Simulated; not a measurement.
Below is a relaxed structure of Ti2AlC. The cell was found from a structure generator's guess, not taken from experiment.

The calculation used DFT PBE, scalar-relativistic, plane waves, PAW. Cutoff 420 eV, Γ-centred mesh, Gaussian smearing, no spin polarisation.

```cif
data_structure
_symmetry_space_group_name_H-M 'P 1'
_symmetry_Int_Tables_number 1
_cell_length_a 2.7195
_cell_length_b 4.8615
_cell_length_c 4.8615
_cell_angle_alpha 109.225
_cell_angle_beta 90.000
_cell_angle_gamma 90.000
_cell_volume 60.69
loop_
_atom_site_label
_atom_site_type_symbol
_atom_site_fract_x
_atom_site_fract_y
_atom_site_fract_z
_atom_site_occupancy
Ti1 Ti 0.50000 0.93051 0.29374 1
Ti2 Ti 0.50000 0.29374 0.93051 1
Al1 Al 0.50000 0.49131 0.49131 1
C1 C 0.50000 0.84099 0.84099 1
```

The zero of energy is the elements' standard structures at the same level; no fitted shifts are applied.

**Question.** Find its symmetry and describe it.

**Answer.** Amm2 (No. 38). Conventional cell: a = 2.719 Å, b = 7.927 Å, c = 5.631 Å. Around Ti lie 1 C at 2.10 Å, 2 Al at 2.58–2.61 Å, 5 Ti at 2.72–3.02 Å and 1 C at 2.83 Å; Al has 1 C at 1.97 Å, 4 Ti at 2.58–2.61 Å and 2 Al at 2.72 Å; C is surrounded by 1 Al at 1.97 Å and 2 Ti at 2.10 Å.

**Question.** What is its formation energy per atom?

**Answer.** +0.56 eV/atom. A positive value: parting into the elements would lower its energy.

**Question.** Is it a metal?

**Answer.** Yes, bands cross the Fermi level on the 16×10×10 mesh.

The last run used a 16×10×10 mesh (in the run's order of axes) for its 4-atom cell and Gaussian smearing of 0.10 eV. The reference form of C is held partly by dispersion forces, which this level lacks. Symmetry constrained the relaxation, so the result can be a saddle point. Another cell of Ti2AlC relaxed alike, in P6_3/mmc (a Materials Project cell), lies 1.27 eV/atom lower, so this cell isn't the stable form at this level.

Wall time of the runs, where recorded: PBE single point (2 runs, 4 atoms), 11 to 41 s each; PBE cell relaxation (4 runs, 4 to 8 atoms), 32 s to 10 min each. They ran on one thread of Intel Xeon at 2.5 GHz (Skylake/Cascade Lake). Launch command: `dft run input.yaml --threads 1 --pin off --max-ram 2560MiB --backend cpu --events-out ev --progress --plain --runs-dir out`. Each time covers all that its run computed. The hosts were shared, and the program was a development build.
